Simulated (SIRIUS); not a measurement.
TiRu under changes of volume

One of the cells (14.713 Å³/atom); the others are scaled copies at fixed shape and fractional positions:

```
Ru Ti
1.0
     3.08731    0.00000    0.00000
     0.00000    3.08731    0.00000
     0.00000    0.00000    3.08731
Ru Ti
1 1
Cartesian
  0.0000 0.0000 0.0000
  1.5437 1.5437 1.5437
```

* Program: SIRIUS 7.10.0
* Functional: PBEsol
* Potentials or basis: PseudoDojo 0.4.1 PBEsol standard (scalar relativistic)
* Cutoff: 1152 eV
* Density cutoff: 4606 eV
* k mesh: 9 × 9 × 9
* Occupations: fermi-dirac, width 0.05 eV
* Spin: no spin polarisation

```tsv
volume (Å³/atom)	energy over the lowest point (meV/atom)	pressure (GPa)
13.559	?	?
13.848	5.00	5.3
14.136	0.00	0.2
14.713	15.37	-8.5
15.002	34.01	-12.2
15.290	58.96	-15.5
```

Problem. What does the run at 13.559 Å³/atom give?

Solution. Energy over the lowest point 19.76 meV/atom; pressure 11.0 GPa.

Worked out: A Birch-Murnaghan fit of order 3 (a polynomial in V^(-2/3)) to the other rows has its minimum at 14.15 Å³/atom with B0 = V·E''(V) = 237 GPa and B' = 4.3. It gives 19.78 meV/atom at 13.559 Å³/atom, against the run's 19.76, and -dE/dV = 11.1 GPa, against 11.0.

Energies are extrapolated to zero smearing.

Cost: 6 timed runs behind this (PBEsol single point; inputs of 2 atoms) took 35 to 45 s of wall time each (median 41 s), on one thread of Arm Neoverse V2. The hosts were shared with other jobs.
